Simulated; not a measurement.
# LuC2: the effect of functional

Crystal: LuC2.

```
CELL_PARAMETERS angstrom
-1.78296 1.78296 3.02895
1.78296 -1.78296 3.02895
1.78296 1.78296 -3.02895
ATOMIC_POSITIONS crystal
Lu 0.00000 0.00000 0.00000
C 0.39206 0.39206 0.00000
C 0.60794 0.60794 0.00000
```

The cell comes from a database or a generator and needn't be the stable form of this composition.

Alike in all runs:

```yaml
Program: an electronic-structure code
Task: band structure
Potentials_or_basis: all-electron LAPW, scalar-relativistic
Basis_error_allowed: 0.002 eV/atom
k_mesh: 10 × 10 × 10
Occupations: fermi-dirac, width 0.05 eV
Spin: no spin polarisation
```

| functional | cutoff | pressure (GPa) |
| --- | --- | --- |
| PBEsol | 566 eV (chosen from the basis error) | -5.1 |
| LDA | 570 eV (chosen from the basis error) | ? |
| r2SCAN | 565 eV (chosen from the basis error) | -2.4 |

Task: What does the run with functional LDA give?

Result: Pressure -9.5 GPa.

Wall time of the runs with 3 atoms in the input: PBEsol band structure, 41 s; LDA band structure, 45 s; r2SCAN band structure, 58 s. They ran on 2 threads of Intel Xeon Platinum 8375C (Ice Lake). Each time covers all that its run computed. The hosts were shared with other jobs. The program was a development build.
